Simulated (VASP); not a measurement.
# TlCl: G0W0 on PBE

TlCl, Pm-3m (no. 221), 2 atoms in the cell. PBE, GW; PAW potentials Tl_d_GW, Cl_GW (PBE set).

GW scheme: G0W0; Iterations: 1; Orbital cutoff (eV): 300; Response cutoff (eV): 200; Frequency points: 96; Procedure: three steps, all bands.

## Input

INCAR.step1:
```
SYSTEM = TlCl
PREC = Accurate ; ENCUT = 300
ISMEAR = 0 ; SIGMA = 0.05
LASPH = .True. ; LREAL = .False.
GGA = PE ; ALGO = Normal
EDIFF = 1E-8 ; NELM = 150
LWAVE = .True. ; LCHARG = .False.
KPAR = 4
```

INCAR.step2, as INCAR.step1 but for:
```
- ALGO = Normal
- NELM = 150
+ ALGO = Exact
+ NELM = 1
+ ISTART = 1
+ NBANDS = 676
+ LOPTICS = .True.
```

INCAR.step3:
```
SYSTEM = TlCl
PREC = Accurate ; ENCUT = 300
ISMEAR = 0 ; SIGMA = 0.05
LASPH = .True. ; LREAL = .False.
GGA = PE ; ALGO = EVGW0
NBANDS = 676 ; NBANDSGW = 15
ENCUTGW = 200 ; NOMEGA = 96
PRECFOCK = Fast ; ISTART = 1
LWAVE = .False. ; LCHARG = .False.
NELMGW = 1 ; OMEGAMAX = 20
KPAR = 4
```

KPOINTS:
```
k-points
0
Gamma
  3 3 3
```

POSCAR:
```
TlCl
1.0
    3.8340000000      0.0000000000      0.0000000000
    0.0000000000      3.8340000000      0.0000000000
    0.0000000000      0.0000000000      3.8340000000
Tl Cl
1 1
Direct
    0.0000000000      0.0000000000      0.0000000000
    0.5000000000      0.5000000000      0.5000000000
```

Commands (each step's output is kept before the next begins):
```
cat potpaw_PBE.64/Tl_d_GW/POTCAR potpaw_PBE.64/Cl_GW/POTCAR > POTCAR
cp INCAR.step1 INCAR
mpirun -np 4 vasp_std > vasp.out
cp INCAR.step2 INCAR
mpirun -np 4 vasp_std > vasp.out
cp INCAR.step3 INCAR
mpirun -np 4 vasp_std > vasp.out
```

## Result

- Quasiparticle gap on the mesh (eV): 5.30
- Gap of the starting point on the mesh (eV): 3.97
- Quasiparticle gap at the zone centre (eV): 10.66
- Starting gap at the zone centre (eV): 9.34
- Correction of the gap between the band edges on the mesh (eV): 1.33
- Shift of the valence top (eV): -1.09
- Shift of the conduction bottom (eV): 0.24
- Z of the valence top at the zone centre: 0.72

Levels near the gap:

| k point | band | start (eV) | quasiparticle (eV) |
|---|---|---|---|
| 0 0 0 | 8 | -3.67 | -5.00 |
| 0 0 0 | 9 | -0.62 | -1.77 |
| 0 0 0 | 10 | -0.62 | -1.77 |
| 0 0 0 | 11 | -0.62 | -1.77 |
| 0 0 0 | 12 | 8.71 | 8.88 |
| 0 0 0 | 13 | 8.71 | 8.88 |
| 0 0 0 | 14 | 8.71 | 9.21 |
| 0 0 0 | 15 | 8.71 | 9.21 |
| 0.3333 0 0 | 8 | -4.35 | -5.61 |
| 0.3333 0 0 | 9 | -0.31 | -1.45 |
| 0.3333 0 0 | 10 | -0.31 | -1.45 |
| 0.3333 0 0 | 11 | 0.26 | -0.83 |
| 0.3333 0 0 | 12 | 4.23 | 4.47 |
| 0.3333 0 0 | 13 | 7.77 | 8.26 |
| 0.3333 0 0 | 14 | 7.77 | 8.26 |
| 0.3333 0 0 | 15 | 9.32 | 9.55 |

Limits: spin-orbit coupling is left out, which can change the gap by several tenths of an eV or more with Tl; the gaps are those between levels on the mesh, so a band edge that lies off it isn't seen; an odd mesh misses points such as the middles of the zone's faces, where band edges often lie; a mesh this coarse also leaves the screening, and with it the correction, short of converged.

VASP 6.6.1 took 47 s on 4 cores (Intel Xeon 6975P-C (Granite Rapids)), a shared host.
